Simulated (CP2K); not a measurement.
# TiTe (P6_3/mmc) in CP2K: reference runs

Reference runs on TiTe: the cell as given and a disturbed copy, then over a range of volumes.

All numbers are computed with CP2K 2026.2; they aren't measurements. Logs are shortened: lines on timing, memory, paths and dates and some standing lists are left out, and cuts for length are marked.

**1. Starting point**

Symmetry: P6_3/mmc, No. 194, hexagonal system. Conventional cell: a = 3.842 Å, b = 3.842 Å, c = 6.403 Å, α = 90.00°, β = 90.00°, γ = 120.00°. Te (site symmetry -6m2) has 6 Ti at 2.74 Å as nearest neighbours. Around Ti (site symmetry -3m) lie 6 Te at 2.74 Å.

**2. Single point, PBE**

The input, tite_scf.inp:

```
&GLOBAL
  PROJECT tite_scf
  RUN_TYPE ENERGY_FORCE
  PRINT_LEVEL LOW
&END GLOBAL
&FORCE_EVAL
  METHOD QS
  STRESS_TENSOR ANALYTICAL
  &DFT
    BASIS_SET_FILE_NAME BASIS_MOLOPT_UZH
    POTENTIAL_FILE_NAME POTENTIAL_UZH
    &MGRID
      CUTOFF 450
      REL_CUTOFF 60
      NGRIDS 5
    &END MGRID
    &QS
      METHOD GPW
      EPS_DEFAULT 1.0E-10
    &END QS
    &KPOINTS
      SCHEME MONKHORST-PACK 8 8 4
      GAMMA_CENTERED T
      SYMMETRY T
      SYMMETRY_BACKEND SPGLIB
    &END KPOINTS
    &SCF
      SCF_GUESS ATOMIC
      EPS_SCF 1.0E-6
      MAX_SCF 100
      ADDED_MOS 20
      CHOLESKY OFF
      EPS_EIGVAL 1.0E-7
      &DIAGONALIZATION ON
        ALGORITHM STANDARD
      &END DIAGONALIZATION
      &MIXING ON
        METHOD BROYDEN_MIXING
        ALPHA 0.4
        BETA 1.5
        NBUFFER 8
      &END MIXING
      &SMEAR ON
        METHOD FERMI_DIRAC
        ELECTRONIC_TEMPERATURE [K] 580.226
      &END SMEAR
    &END SCF
    &XC
      &XC_FUNCTIONAL PBE
      &END XC_FUNCTIONAL
    &END XC
    &PRINT
      &KPOINTS ON
      &END KPOINTS
      &MULLIKEN ON
      &END MULLIKEN
      &MO ON
        ENERGIES T
        OCCUPATION_NUMBERS T
        &EACH
          QS_SCF 0
        &END EACH
        ADD_LAST NUMERIC
      &END MO
      &LOWDIN ON
      &END LOWDIN
      &HIRSHFELD ON
        SHAPE_FUNCTION DENSITY
      &END HIRSHFELD
      &E_DENSITY_CUBE ON
        STRIDE 1
      &END E_DENSITY_CUBE
      &V_HARTREE_CUBE ON
        STRIDE 1
      &END V_HARTREE_CUBE
      &ELF_CUBE ON
        STRIDE 1
      &END ELF_CUBE
    &END PRINT
  &END DFT
  &SUBSYS
    &CELL
      ABC 3.8420000000 3.8420000000 6.4030000000
      ALPHA_BETA_GAMMA 90.0000000000 90.0000000000 120.0000000003
      PERIODIC XYZ
    &END CELL
    &COORD
      SCALED
      Te  0.6666666667 0.3333333333 0.7500000000
      Te  0.3333333333 0.6666666667 0.2500000000
      Ti  0.0000000000 0.0000000000 0.5000000000
      Ti  0.0000000000 0.0000000000 0.0000000000
    &END COORD
    &KIND Te
      BASIS_SET TZVP-MOLOPT-PBE-GTH-q6
      POTENTIAL GTH-PBE-q6
    &END KIND
    &KIND Ti
      BASIS_SET TZVP-MOLOPT-PBE-GTH-q12
      POTENTIAL GTH-PBE-q12
    &END KIND
    &PRINT
      &ATOMIC_COORDINATES ON
      &END ATOMIC_COORDINATES
      &CELL ON
      &END CELL
      &SYMMETRY ON
      &END SYMMETRY
    &END PRINT
  &END SUBSYS
  &PRINT
    &FORCES ON
    &END FORCES
    &STRESS_TENSOR ON
    &END STRESS_TENSOR
  &END PRINT
&END FORCE_EVAL
```

Potentials or basis: POTENTIAL_UZH Te GTH-PBE-q6, Ti GTH-PBE-q12; TZVP-MOLOPT-PBE-GTH basis.

On the command line:

```sh
$ OMP_NUM_THREADS=1 cp2k.psmp -i tite_scf.inp -o tite_scf.out
```

tite_scf.out:

```text

 CP2K| version string:                                       CP2K version 2026.2
 CP2K| Input file name                                              tite_scf.inp

 GLOBAL| Force Environment number                                              1
 GLOBAL| Basis set file name                                    BASIS_MOLOPT_UZH
 GLOBAL| Potential file name                                       POTENTIAL_UZH
 GLOBAL| MM Potential file name                                     MM_POTENTIAL
 GLOBAL| Coordinate file name                                      __STD_INPUT__
 GLOBAL| Method name                                                        CP2K
 GLOBAL| Project name                                                   tite_scf
 GLOBAL| Run type                                                   ENERGY_FORCE
 GLOBAL| FFT library                                                       FFTW3
[... 6 lines left out ...]
 GLOBAL| Total number of message passing processes                             1
 GLOBAL| Number of threads for this process                                    1
 GLOBAL| CPU model name                     Intel(R) Xeon(R) Processor @ 2.70GHz

 CELL| Volume [angstrom^3]:                                            81.851917
 CELL| Vector a [angstrom]:       3.842     0.000     0.000   |a| =     3.842000
 CELL| Vector b [angstrom]:      -1.921     3.327     0.000   |b| =     3.842000
 CELL| Vector c [angstrom]:       0.000     0.000     6.403   |c| =     6.403000
 CELL| Angle (b,c), alpha [degree]:                                    90.000000
 CELL| Angle (a,c), beta  [degree]:                                    90.000000
 CELL| Angle (a,b), gamma [degree]:                                   120.000000
 CELL| Numerically orthorhombic:                                              NO
 CELL| Periodicity                                                           XYZ

 CELL_REF| Volume [angstrom^3]:                                        81.851917
 CELL_REF| Vector a [angstrom     3.842     0.000     0.000   |a| =     3.842000
 CELL_REF| Vector b [angstrom    -1.921     3.327     0.000   |b| =     3.842000
 CELL_REF| Vector c [angstrom     0.000     0.000     6.403   |c| =     6.403000
 CELL_REF| Angle (b,c), alpha [degree]:                                90.000000
 CELL_REF| Angle (a,c), beta  [degree]:                                90.000000
 CELL_REF| Angle (a,b), gamma [degree]:                               120.000000
 CELL_REF| Numerically orthorhombic:                                          NO
 CELL_REF| Periodicity                                                       XYZ
[... 9 lines left out ...]
 TOTAL NUMBERS AND MAXIMUM NUMBERS

  Total number of            - Atomic kinds:                                   2
                             - Atoms:                                          4
                             - Shell sets:                                     4
                             - Shells:                                        36
                             - Primitive Cartesian functions:                 20
                             - Cartesian basis functions:                    118
                             - Spherical basis functions:                    104

  Maximum angular momentum of- Orbital basis functions:                        3
                             - Local part of the GTH pseudopotential:          2
                             - Non-local part of the GTH pseudopotential:      4

 MODULE QUICKSTEP: ATOMIC COORDINATES IN ANGSTROM

   Atom Kind Element         X             Y             Z       Z(eff)     Mass
      1    1 Te   52      1.921000      1.109090      4.802250   6.0000 127.6000
      2    1 Te   52     -0.000000      2.218180      1.600750   6.0000 127.6000
      3    2 Ti   22      0.000000      0.000000      3.201500  12.0000  47.8670
      4    2 Ti   22      0.000000      0.000000      0.000000  12.0000  47.8670

 Crystal Symmetry Information
       International Symbol:                                            P6_3/mmc
       Point Group Symbol:                                                 6/mmm
       Schoenflies Symbol:                                                 D6h^4
       Number of Symmetry Operations:                                         24

 SCF PARAMETERS         Density guess:                                    ATOMIC
                        --------------------------------------------------------
                        max_scf:                                             100
                        max_scf_history:                                       0
                        max_diis:                                              4
[... 5 lines left out ...]
                        --------------------------------------------------------
                        level_shift [a.u.]:                             0.000000
                        added MOs                                        20    0
                        --------------------------------------------------------
                        Mixing method:                            BROYDEN_MIXING
[... 61 lines left out ...]
 Number of independent orbital functions:                                    104

 SCF WAVEFUNCTION OPTIMIZATION

  Step     Update method      Time    Convergence         Total energy    Change
  ------------------------------------------------------------------------------
     1 NoMix/Diag. 0.40E+00    5.8     1.02198777      -133.4629255535 -1.33E+02
     2 Broy./Diag. 0.40E+00    6.4     0.02758780      -132.4257769642  1.04E+00
     3 Broy./Diag. 0.40E+00    6.1     0.02784226      -132.6120410373 -1.86E-01
     4 Broy./Diag. 0.40E+00    5.4     0.01524699      -132.5838555259  2.82E-02
     5 Broy./Diag. 0.40E+00    5.4     0.00244104      -132.4991438420  8.47E-02
     6 Broy./Diag. 0.40E+00    6.2     0.00128695      -132.5028316905 -3.69E-03
     7 Broy./Diag. 0.40E+00    6.1     0.00103344      -132.5248650943 -2.20E-02
     8 Broy./Diag. 0.40E+00    5.4     0.00019497      -132.5295659286 -4.70E-03
     9 Broy./Diag. 0.40E+00    5.3     0.00020793      -132.5307265934 -1.16E-03
    10 Broy./Diag. 0.40E+00    5.4     0.00002288      -132.5321260060 -1.40E-03
    11 Broy./Diag. 0.40E+00    5.3     0.00003005      -132.5324143987 -2.88E-04
    12 Broy./Diag. 0.40E+00    4.9     0.00001195      -132.5324590453 -4.46E-05
    13 Broy./Diag. 0.40E+00    4.0     0.00001253      -132.5324244637  3.46E-05
    14 Broy./Diag. 0.40E+00    4.4     0.00000119      -132.5324170410  7.42E-06
    15 Broy./Diag. 0.40E+00    4.2     0.00000100      -132.5324067926  1.02E-05
    16 Broy./Diag. 0.40E+00    4.3     0.00000013      -132.5324035133  3.28E-06

  *** SCF run converged in    16 steps ***

  Electronic density on regular grids:        -35.9999999980        0.0000000020
  Core density on regular grids:               35.9999999957       -0.0000000043
  Total charge density on r-space grids:       -0.0000000022
  Total charge density g-space grids:          -0.0000000022

  Overlap energy of the core charge distribution:               0.00000000001114
  Self energy of the core charge distribution:               -248.57539466376912
  Core Hamiltonian energy:                                     62.11814817518783
  Hartree energy:                                              72.45805029565936
  Exchange-correlation energy:                                -18.53196884698236
  Electronic entropic energy:                                  -0.00123847338025
  Fermi energy:                                                 0.37544387610548

  Total energy:                                              -132.53240351326292
  Total energy (extrapolated to T->0):                       -132.53178427657281

 MO| EIGENVALUES AND OCCUPATION NUMBERS FOR K POINT 1
 MO|
 MO|  Index      Eigenvalue [a.u.]        Eigenvalue [eV]             Occupation
 MO|      1              -1.730279             -47.083281               2.000000
 MO|      2              -1.729904             -47.073079               2.000000
 MO|      3              -0.862827             -23.478713               2.000000
 MO|      4              -0.862367             -23.466206               2.000000
 MO|      5              -0.862135             -23.459896               2.000000
 MO|      6              -0.861721             -23.448613               2.000000
[... 602 lines left out ...]
 MO|     37               0.920701              25.053558               0.000000
 MO|     38               0.932334              25.370098               0.000000
 MO| Sum:                                                              34.009337
 MO| E(Fermi):            0.375444 a.u.         10.216347 eV

 [... the levels of further k-points ...]

 The electron density is written in Cube    file format to the file:

 tite_scf-ELECTRON_DENSITY-1_0.cube

 !-----------------------------------------------------------------------------!
                     Mulliken Population Analysis

 #  Atom  Element  Kind  Atomic population                           Net charge
       1     Te       1          5.613929                              0.386071
       2     Te       1          5.613932                              0.386068
       3     Ti       2         12.386057                             -0.386057
       4     Ti       2         12.386082                             -0.386082
 # Total charge                             36.000000                 -0.000000

 !-----------------------------------------------------------------------------!

 !-----------------------------------------------------------------------------!
                           Hirshfeld Charges

  #Atom  Element  Kind  Ref Charge     Population                    Net charge
      1       Te     1       6.000          5.996                         0.004
      2       Te     1       6.000          5.996                         0.004
      3       Ti     2      12.000         12.004                        -0.004
      4       Ti     2      12.000         12.004                        -0.004

  Total Charge                                                           -0.000
 !-----------------------------------------------------------------------------!

 LOWDIN POPULATION ANALYSIS

 #  Atom  Element  Kind  Atomic population                           Net charge
       1     Te       1          4.152418                              1.847582
       2     Te       1          4.152418                              1.847582
       3     Ti       2         13.789461                             -1.789461
       4     Ti       2         13.905704                             -1.905704
 # Total charge                             36.000000                 -0.000000

               ----- ELF is computed on the real space grid -----

 ELF is written in Cube    file format to the file:

 tite_scf-ELF_S1-1_0.cube

 ENERGY| Total FORCE_EVAL ( QS ) energy [hartree]           -132.532403462469034

 FORCES| Atomic forces [hartree/bohr]
 FORCES|   Atom     x               y               z               |f|
 FORCES|      1 -6.36927023E-09 -8.59265355E-09 -1.04259270E-06   1.04264756E-06
 FORCES|      2  5.86564565E-09  8.17115794E-09  1.03832498E-06   1.03837370E-06
 FORCES|      3  2.98169097E-10  2.92212122E-10  2.82434212E-09   2.85503085E-09
 FORCES|      4  2.05640829E-10  1.30961702E-10  1.42215448E-09   1.44290072E-09
 FORCES| Sum     1.85350643E-13  1.67820829E-12 -2.12199605E-11
 FORCES| Total atomic force                                       2.12870257E-11

 STRESS| Analytical stress tensor [bar]
 STRESS|                        x                   y                   z
 STRESS|      x        7.35482844949E+04   2.88493382143E+00   4.08522998163E-04
 STRESS|      y        2.88493382143E+00   7.35515347972E+04   8.17961173727E-04
 STRESS|      z        4.08522998163E-04   8.17961173727E-04   1.27177244286E+05
 STRESS| 1/3 Trace                                             9.14256878593E+04
 STRESS| Determinant                                           6.87976646917E+14

 STRESS| Eigenvectors and eigenvalues of the analytical stress tensor [bar]
 STRESS|                        1                   2                   3
 STRESS| Eigenvalues   7.35465984591E+04   7.35532208331E+04   1.27177244286E+05
 STRESS|      x           0.863367306766      0.504575954251      0.000000007618
 STRESS|      y          -0.504575954251      0.863367306766      0.000000015254
 STRESS|      z           0.000000001119     -0.000000017013      1.000000000000
```

Run time: 1.8 min. Hardware: 1 thread of Intel Xeon at 2.70GHz, shared host; peak memory 0.48 GiB.

What came out:

```yaml
Free_energy: -3606.3901 eV
Pressure: 9.1 GPa
Band_gap_on_the_k_mesh: none (metal or under the smearing width)
Mulliken_charges: Te +0.39; Ti -0.39 e
```

Stress tensor (GPa, compression positive):
```
 7.35  0.00  0.00
 0.00  7.36  0.00
 0.00  0.00 12.72
```

Levels at points of the mesh, in eV from the Fermi level:
| k point | band 14 | band 15 | band 16 | band 17 | band 18 | band 19 | band 20 | band 21 | band 22 | band 23 |
| --- | --- | --- | --- | --- | --- | --- | --- | --- | --- | --- |
| (0.00, 0.00, 0.00) | -1.68 | -1.14 | -0.93 | -0.93 | -0.60 | -0.60 | -0.46 | -0.46 | 0.99 | 0.99 |
| (0.00, 0.00, 0.50) | -2.94 | -2.94 | -2.94 | -0.06 | -0.06 | -0.06 | -0.06 | 0.27 | 0.27 | 2.54 |
| (0.00, 0.50, 0.00) | -4.57 | -3.87 | -3.06 | -1.95 | -0.08 | 0.56 | 0.72 | 0.82 | 1.09 | 1.39 |
| (0.00, 0.50, 0.50) | -3.86 | -3.51 | -3.51 | -0.93 | -0.93 | 0.84 | 0.84 | 1.08 | 1.08 | 1.79 |

Caveat: Mulliken charges move with the basis; the basis of atomic orbitals isn't converged, which shifts pressures, moduli and gaps.

(Continued in part 2 of 3.)
